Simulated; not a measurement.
# Band structure of LuB2Os3

```yaml
crystal:
  lattice:
    - [5.45500, 0.00000, 0.00000]
    - [-2.72750, 4.72417, 0.00000]
    - [0.00000, 0.00000, 3.06400]
  atoms:
    - { symbol: Lu, position: [0.00000, 0.00000, 0.00000] }
    - { symbol: B, position: [0.33333, 0.66667, 0.00000] }
    - { symbol: B, position: [0.66667, 0.33333, 0.00000] }
    - { symbol: Os, position: [0.50000, 0.00000, 0.50000] }
    - { symbol: Os, position: [0.50000, 0.50000, 0.50000] }
    - { symbol: Os, position: [0.00000, 0.50000, 0.50000] }
```

Atom numbers follow the list: Lu1, B2, B3, Os4, Os5, Os6.

The geometry is COD entry 1510750, unchecked; take it as a test cell.

Spin polarisation is left out, and whether a magnetic state lies lower isn't shown here.

Spin–orbit coupling is left out, though it moves levels of the heavy atoms by tenths of an eV or more.

Computed with an electronic-structure code, DFT, PBE, all-electron LAPW, scalar-relativistic.

Settings: a Γ-centred 6×6×9 k mesh, Fermi–Dirac smearing of 0.08 eV, basis error target 1 meV/atom, no spin polarisation.

Points in fractions of the reciprocal vectors of this cell: Γ (0, 0, 0), M (0.5, 0, 0), K (0.333, 0.333, 0), A (0, 0, 0.5), L (0.5, 0, 0.5), H (0.333, 0.333, 0.5). The path joins them by straight lines in the order Γ–M–K–Γ–A–L–H–A–L; legs that retrace an earlier one aren't tabulated. Energies are in eV from the Fermi level.

(1) Metal or insulator at this level of theory?

(2) Tabulate bands 82 to 88, counted from the lowest band of the run, along the path.

Results:

(1) No gap opens: metallic or semimetallic.

(2) 
```json
{"k (1/Å)": "0.00", "point": "Γ", "band 82": "-1.35", "band 83": "-0.75", "band 84": "-0.75", "band 85": "0.36", "band 86": "0.36", "band 87": "0.70", "band 88": "1.02"}
{"k (1/Å)": "0.10", "point": "", "band 82": "-1.40", "band 83": "-0.80", "band 84": "-0.73", "band 85": "-0.05", "band 86": "0.34", "band 87": "0.68", "band 88": "1.43"}
{"k (1/Å)": "0.19", "point": "", "band 82": "-1.54", "band 83": "-0.95", "band 84": "-0.69", "band 85": "-0.56", "band 86": "0.28", "band 87": "0.63", "band 88": "1.31"}
{"k (1/Å)": "0.29", "point": "", "band 82": "-1.73", "band 83": "-1.16", "band 84": "-0.90", "band 85": "-0.61", "band 86": "0.16", "band 87": "0.58", "band 88": "1.15"}
{"k (1/Å)": "0.38", "point": "", "band 82": "-1.56", "band 83": "-1.39", "band 84": "-1.05", "band 85": "-0.52", "band 86": "-0.04", "band 87": "0.56", "band 88": "1.01"}
{"k (1/Å)": "0.48", "point": "", "band 82": "-1.58", "band 83": "-1.35", "band 84": "-1.09", "band 85": "-0.43", "band 86": "-0.29", "band 87": "0.56", "band 88": "0.91"}
{"k (1/Å)": "0.57", "point": "", "band 82": "-1.71", "band 83": "-1.11", "band 84": "-1.09", "band 85": "-0.56", "band 86": "-0.35", "band 87": "0.56", "band 88": "0.84"}
{"k (1/Å)": "0.67", "point": "M", "band 82": "-1.76", "band 83": "-1.08", "band 84": "-0.87", "band 85": "-0.81", "band 86": "-0.33", "band 87": "0.56", "band 88": "0.82"}
{"k (1/Å)": "0.72", "point": "", "band 82": "-1.77", "band 83": "-1.09", "band 84": "-0.86", "band 85": "-0.79", "band 86": "-0.32", "band 87": "0.53", "band 88": "0.84"}
{"k (1/Å)": "0.77", "point": "", "band 82": "-1.82", "band 83": "-1.09", "band 84": "-0.82", "band 85": "-0.76", "band 86": "-0.28", "band 87": "0.45", "band 88": "0.89"}
{"k (1/Å)": "0.83", "point": "", "band 82": "-1.90", "band 83": "-1.10", "band 84": "-0.76", "band 85": "-0.71", "band 86": "-0.22", "band 87": "0.32", "band 88": "0.95"}
{"k (1/Å)": "0.88", "point": "", "band 82": "-2.02", "band 83": "-1.11", "band 84": "-0.69", "band 85": "-0.64", "band 86": "-0.15", "band 87": "0.16", "band 88": "1.02"}
{"k (1/Å)": "0.94", "point": "", "band 82": "-2.16", "band 83": "-1.11", "band 84": "-0.60", "band 85": "-0.56", "band 86": "-0.06", "band 87": "-0.01", "band 88": "1.06"}
{"k (1/Å)": "0.99", "point": "", "band 82": "-2.30", "band 83": "-1.11", "band 84": "-0.51", "band 85": "-0.48", "band 86": "-0.20", "band 87": "0.00", "band 88": "1.09"}
{"k (1/Å)": "1.05", "point": "K", "band 82": "-2.41", "band 83": "-1.11", "band 84": "-0.40", "band 85": "-0.40", "band 86": "-0.39", "band 87": "0.02", "band 88": "1.10"}
{"k (1/Å)": "1.16", "point": "", "band 82": "-2.19", "band 83": "-1.11", "band 84": "-0.78", "band 85": "-0.22", "band 86": "-0.18", "band 87": "-0.07", "band 88": "1.07"}
{"k (1/Å)": "1.27", "point": "", "band 82": "-1.92", "band 83": "-1.12", "band 84": "-1.11", "band 85": "-0.25", "band 86": "-0.06", "band 87": "0.04", "band 88": "1.02"}
{"k (1/Å)": "1.38", "point": "", "band 82": "-1.61", "band 83": "-1.42", "band 84": "-1.10", "band 85": "-0.42", "band 86": "0.08", "band 87": "0.25", "band 88": "1.01"}
{"k (1/Å)": "1.49", "point": "", "band 82": "-1.65", "band 83": "-1.30", "band 84": "-1.00", "band 85": "-0.56", "band 86": "0.20", "band 87": "0.44", "band 88": "1.10"}
{"k (1/Å)": "1.60", "point": "", "band 82": "-1.59", "band 83": "-1.01", "band 84": "-0.69", "band 85": "-0.66", "band 86": "0.29", "band 87": "0.58", "band 88": "1.26"}
{"k (1/Å)": "1.71", "point": "", "band 82": "-1.42", "band 83": "-0.82", "band 84": "-0.73", "band 85": "-0.13", "band 86": "0.34", "band 87": "0.67", "band 88": "1.42"}
{"k (1/Å)": "1.82", "point": "Γ", "band 82": "-1.35", "band 83": "-0.75", "band 84": "-0.75", "band 85": "0.36", "band 86": "0.36", "band 87": "0.70", "band 88": "1.02"}
{"k (1/Å)": "1.96", "point": "", "band 82": "-0.79", "band 83": "-0.72", "band 84": "-0.72", "band 85": "0.29", "band 86": "0.29", "band 87": "0.62", "band 88": "0.93"}
{"k (1/Å)": "2.11", "point": "", "band 82": "-0.62", "band 83": "-0.43", "band 84": "-0.43", "band 85": "0.27", "band 86": "0.27", "band 87": "0.39", "band 88": "0.75"}
{"k (1/Å)": "2.26", "point": "", "band 82": "-0.64", "band 83": "-0.48", "band 84": "-0.48", "band 85": "0.09", "band 86": "0.36", "band 87": "0.36", "band 88": "0.58"}
{"k (1/Å)": "2.40", "point": "", "band 82": "-0.97", "band 83": "-0.30", "band 84": "-0.30", "band 85": "-0.22", "band 86": "0.23", "band 87": "0.23", "band 88": "0.52"}
{"k (1/Å)": "2.55", "point": "", "band 82": "-1.26", "band 83": "-0.48", "band 84": "-0.13", "band 85": "-0.13", "band 86": "-0.01", "band 87": "-0.01", "band 88": "0.57"}
{"k (1/Å)": "2.70", "point": "", "band 82": "-1.45", "band 83": "-0.64", "band 84": "-0.20", "band 85": "-0.20", "band 86": "-0.01", "band 87": "-0.01", "band 88": "0.68"}
{"k (1/Å)": "2.84", "point": "A", "band 82": "-1.51", "band 83": "-0.70", "band 84": "-0.27", "band 85": "-0.27", "band 86": "0.04", "band 87": "0.04", "band 88": "0.74"}
{"k (1/Å)": "2.94", "point": "", "band 82": "-1.41", "band 83": "-0.61", "band 84": "-0.53", "band 85": "-0.48", "band 86": "0.28", "band 87": "0.32", "band 88": "0.76"}
{"k (1/Å)": "3.03", "point": "", "band 82": "-1.19", "band 83": "-0.89", "band 84": "-0.74", "band 85": "-0.38", "band 86": "0.55", "band 87": "0.69", "band 88": "0.91"}
{"k (1/Å)": "3.13", "point": "", "band 82": "-1.21", "band 83": "-1.00", "band 84": "-0.94", "band 85": "-0.08", "band 86": "0.63", "band 87": "0.78", "band 88": "1.39"}
{"k (1/Å)": "3.22", "point": "", "band 82": "-1.43", "band 83": "-1.29", "band 84": "-0.72", "band 85": "0.22", "band 86": "0.48", "band 87": "0.83", "band 88": "1.55"}
{"k (1/Å)": "3.32", "point": "", "band 82": "-1.60", "band 83": "-1.47", "band 84": "-0.53", "band 85": "0.18", "band 86": "0.46", "band 87": "0.89", "band 88": "1.48"}
{"k (1/Å)": "3.41", "point": "", "band 82": "-1.89", "band 83": "-1.50", "band 84": "-0.41", "band 85": "-0.08", "band 86": "0.61", "band 87": "0.94", "band 88": "1.42"}
{"k (1/Å)": "3.51", "point": "L", "band 82": "-2.03", "band 83": "-1.51", "band 84": "-0.37", "band 85": "-0.19", "band 86": "0.67", "band 87": "0.96", "band 88": "1.40"}
{"k (1/Å)": "3.56", "point": "", "band 82": "-1.98", "band 83": "-1.47", "band 84": "-0.38", "band 85": "-0.19", "band 86": "0.68", "band 87": "0.96", "band 88": "1.38"}
{"k (1/Å)": "3.62", "point": "", "band 82": "-1.84", "band 83": "-1.39", "band 84": "-0.43", "band 85": "-0.18", "band 86": "0.71", "band 87": "0.97", "band 88": "1.34"}
{"k (1/Å)": "3.67", "point": "", "band 82": "-1.67", "band 83": "-1.27", "band 84": "-0.49", "band 85": "-0.19", "band 86": "0.75", "band 87": "0.99", "band 88": "1.29"}
{"k (1/Å)": "3.73", "point": "", "band 82": "-1.47", "band 83": "-1.14", "band 84": "-0.56", "band 85": "-0.24", "band 86": "0.80", "band 87": "1.01", "band 88": "1.22"}
{"k (1/Å)": "3.78", "point": "", "band 82": "-1.25", "band 83": "-1.01", "band 84": "-0.64", "band 85": "-0.34", "band 86": "0.84", "band 87": "1.04", "band 88": "1.14"}
{"k (1/Å)": "3.84", "point": "", "band 82": "-1.01", "band 83": "-0.90", "band 84": "-0.73", "band 85": "-0.53", "band 86": "0.87", "band 87": "1.04", "band 88": "1.08"}
{"k (1/Å)": "3.89", "point": "H", "band 82": "-0.81", "band 83": "-0.81", "band 84": "-0.77", "band 85": "-0.77", "band 86": "0.88", "band 87": "1.01", "band 88": "1.12"}
{"k (1/Å)": "4.00", "point": "", "band 82": "-0.99", "band 83": "-0.96", "band 84": "-0.70", "band 85": "-0.28", "band 86": "0.83", "band 87": "1.01", "band 88": "1.15"}
{"k (1/Å)": "4.11", "point": "", "band 82": "-1.08", "band 83": "-1.00", "band 84": "-0.70", "band 85": "0.21", "band 86": "0.67", "band 87": "0.93", "band 88": "1.32"}
{"k (1/Å)": "4.22", "point": "", "band 82": "-1.17", "band 83": "-0.98", "band 84": "-0.79", "band 85": "0.42", "band 86": "0.62", "band 87": "0.86", "band 88": "1.43"}
{"k (1/Å)": "4.33", "point": "", "band 82": "-1.24", "band 83": "-0.97", "band 84": "-0.92", "band 85": "0.08", "band 86": "0.79", "band 87": "0.84", "band 88": "1.35"}
{"k (1/Å)": "4.44", "point": "", "band 82": "-1.18", "band 83": "-1.03", "band 84": "-0.77", "band 85": "-0.28", "band 86": "0.69", "band 87": "0.72", "band 88": "0.96"}
{"k (1/Å)": "4.55", "point": "", "band 82": "-1.40", "band 83": "-0.59", "band 84": "-0.58", "band 85": "-0.52", "band 86": "0.36", "band 87": "0.36", "band 88": "0.77"}
{"k (1/Å)": "4.66", "point": "A", "band 82": "-1.51", "band 83": "-0.70", "band 84": "-0.27", "band 85": "-0.27", "band 86": "0.04", "band 87": "0.04", "band 88": "0.74"}
```

Time and hardware: the run behind this (6 atoms in its input) took 3.8 min (wall time) on 2 threads of Arm Neoverse V1. The command was `dft run input.yaml --threads 2 --pin off --max-ram 6144MiB --backend cpu --events-out ev --progress --plain --runs-dir out`. The host was shared, and the program was a development build.
